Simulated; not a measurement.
# Strain and the gap of SrMg₂Sb₂ (P-3m1)

SrMg₂Sb₂ (started from an entry of an open crystallographic database), relaxed with r2SCAN in a plane-wave code. It is trigonal, P-3m1 (No. 164); conventional cell a = 4.724 Å, c = 7.862 Å, 30.39 Å³ an atom. Sr has 6 Sb at 3.40 Å; Mg has 4 Sb at 2.87–2.90 Å; Sb has 4 Mg at 2.87–2.90 Å and 3 Sr at 3.40 Å.

The axes x, y and z are those of this cell:
```xyz
5
Lattice="4.7240 0.0000 0.0000 -2.3620 4.0911 0.0000 0.0000 0.0000 7.8617" Properties=species:S:1:pos:R:3 pbc="T T T"
Sr    0.0000    0.0000    0.0000
Mg    0.0000    2.7274    4.9325
Mg    2.3620    1.3637    2.9292
Sb    0.0000    2.7274    2.0289
Sb    2.3620    1.3637    5.8328
```

Unstrained: With PBE the valence top lies at Γ and the conduction bottom at M, 0.989 eV higher; the smallest vertical gap, at Γ, is 1.575 eV. r2SCAN gives an indirect gap of 1.357 eV, from Γ to M; the least direct gap is 2.120 eV at Γ. With HSE06 the valence top lies at Γ and the conduction bottom at M, 1.509 eV higher; the smallest vertical gap, at Γ, is 2.186 eV. Meshes: PBE 6×6×4, r2SCAN 6×6×4, HSE06 6×6×2. Strains are changes of length per length, and xy shears are angles. After each strain the atoms were relaxed again with r2SCAN within the symmetry that the strain leaves, so tilts or polar shifts that break it weren't tested; points keep the names that they have in the unstrained zone. Calculated for a static, non-magnetic cell.

Changes of the least gap in eV (an overlap counts as a negative gap):

| strain | volume change (%) | space group | PBE | r2SCAN | HSE06 | energy rise, r2SCAN (meV/atom) |
| --- | --- | --- | --- | --- | --- | --- |
| xy shear, engineering strain (angle) -5.04 % | -0.1 | P-1 | -0.321 | -0.333 | -0.336 | 6.9 |
| uniaxial -1.3 % along z | -1.3 | P-3m1 | -0.076 | -0.084 | -0.080 | 1.2 |
| isotropic -0.43 % on every length | -1.3 | P-3m1 | -0.010 | -0.010 | -0.010 | 0.7 |

Xy shear, engineering strain (angle) -5.04 %. HSE06: the gap goes from 1.509 to 1.173 eV (-0.336 eV); with r2SCAN the top three valence levels at Γ, grouped 2+1 from the top over 8 meV, become 1+1+1 over 269 meV. Stress change with r2SCAN, compression positive: xx +0.02, yy +0.07, zz +0.06, xy +1.45, xz -0.26, yz -0.02 GPa.

Uniaxial -1.3 % along z, other directions held. HSE06: the gap goes from 1.509 to 1.429 eV (-0.080 eV); with r2SCAN the top three valence levels at Γ, grouped 2+1 from the top over 8 meV, become 1+2 over 65 meV. Stress change with r2SCAN, compression positive: xx +0.29, yy +0.29, zz +0.98 GPa.

Isotropic -0.43 % on every length. HSE06: the gap goes from 1.509 to 1.499 eV (-0.010 eV). Stress change with r2SCAN, compression positive: xx +0.57, yy +0.57, zz +0.51 GPa. For HSE06, dE_g/d ln V = 0.8 eV over this step.

No spin-orbit coupling is included; it can move band edges with weight on the heavy atoms by tenths of an eV.

The meshes of the hybrids are coarse, so their gaps aren't converged to the digits shown.

The splittings at Γ are without spin-orbit coupling, which exceeds them in such compounds, regroups them and changes the shifts of the gap.

Wall-clock times with 5 atoms in the input: PBE single point (4 runs), 2.6 to 6.8 s each; r2SCAN single point (4 runs), 5.3 to 16 s each; HSE06 single point (4 runs), 88 s to 2.7 min each. They ran on 4 threads of Arm Neoverse V2. Launch command: `dft run input.yaml --threads 4 --pin off --max-ram 4608MiB --backend cpu --events-out ev --progress --plain --runs-dir out`. The times give a sense of scale, and aren't a controlled comparison. The hosts were shared, and the program was a development build.
